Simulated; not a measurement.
# FeSe2 (Pnnm): equation of state

An exercise on one series of results from a longer session: the logs are not shown, and one member is left open.

Method: DFT PBE, scalar-relativistic, plane waves, PAW.

Spin polarisation is switched off on purpose; where the compound carries moments, volume, stiffness and gap are then not the real material's.

**The structure to begin with**

Symmetry: Pnnm, No. 58, orthorhombic system. The conventional cell has a = 4.803 Å, b = 5.777 Å, c = 3.599 Å, α = 90.00°, β = 90.00°, γ = 90.00°. Fe (site symmetry 2/m) has 6 Se at 2.37 to 2.38 Å as nearest neighbours. Se (site symmetry m) has 3 Fe at 2.37 to 2.38 Å and 1 Se at 2.60 Å as nearest neighbours.

Coordinates:

```
CELL_PARAMETERS angstrom
4.80286 0.00000 0.00000
0.00000 5.77730 0.00000
0.00000 0.00000 3.59942
ATOMIC_POSITIONS crystal
Fe 0.00000 0.00000 0.00000
Fe 0.50000 0.50000 0.50000
Se 0.21826 0.36741 0.00000
Se 0.78174 0.63259 0.00000
Se 0.71826 0.13259 0.50000
Se 0.28174 0.86741 0.50000
```

An earlier run at PBE left this cell at 16.646 Å³/atom and 0.00 GPa (6×6×8 mesh).

Volume factors to run: 0.980, 1.020, 0.960, 1.040.

Set-up of the first run:

Contents of input.yaml:

```yaml
crystal:
  lattice:
    - [4.7706207215, 0.0, 0.0]
    - [0.0, 5.7385285005, 0.0]
    - [0.0, 0.0, 3.5752653486]
  atoms:
    - { symbol: Fe, position: [0.0, 0.0, 0.0] }
    - { symbol: Fe, position: [0.5, 0.5, 0.5] }
    - { symbol: Se, position: [0.2182616981, 0.3674140148, 0.0] }
    - { symbol: Se, position: [0.7817383019, 0.6325859852, 0.0] }
    - { symbol: Se, position: [0.7182616981, 0.1325859852, 0.5] }
    - { symbol: Se, position: [0.2817383019, 0.8674140148, 0.5] }
basis:
  ecutwfc: 420
  ecutrho_ratio: 4
kpoints:
  mp_grid: { grid: [6, 6, 8] }
hamiltonian:
  xc: pbe
scf:
  occupations: { method: gaussian, width: 0.05 }
output:
  forces: true
  stress: true
  eigenvalues: true
relax:
  f_tol: 0.01
  max_steps: 40
  cell: { stress_tol: 0.1, fix: [volume] }
```

The run is started by

```console
> dft run input.yaml --threads 2 --pin off --max-ram 5120MiB --backend cpu --events-out ev --progress --plain --runs-dir out
```

Among the steps run: At 0.980 of the relaxed volume; Scaling the volume by 1.020; Scaling the volume by 0.960; Volume × 1.040.

One table of the session follows, with a row left open; its other results are not shown here.

It belongs to the step «Energy and pressure against volume». 

| volume (Å³/atom) | energy (meV/atom) | pressure (GPa) | gap (eV) |
| --- | --- | --- | --- |
| 15.980 | 10.73 | 5.37 | 0.40 |
| 16.313 | ? | ? | ? |
| 16.646 | 0.00 | 0.00 | 0.36 |
| 16.979 | 2.38 | -2.25 | 0.34 |
| 17.312 | 9.18 | -4.26 | 0.33 |

Q: Estimate the row for volume (Å³/atom) = 16.313 from the others.

Worked estimate for «energy (meV/atom)». A straight line through the neighbours (15.980, 10.73) and (16.646, 0.00) gives 10.73 + (0.00 − 10.73) × (16.313 − 15.980) / (16.646 − 15.980) = 5.37; a parabola fitted to 3 rows on both sides gives 2.78.

The run gave: energy (meV/atom): 2.58; pressure (GPa): 2.53; gap (eV): 0.38. In «energy (meV/atom)» the line misses by +2.79 and the parabola by +0.20.

Cost: 5 of the runs behind this (inputs of 6 atoms) needed 99 s to 2.9 min of wall time each (median 2.1 min), on 2 threads of Arm Neoverse N1. The hosts were shared, so the times are rough. The program was a development build.
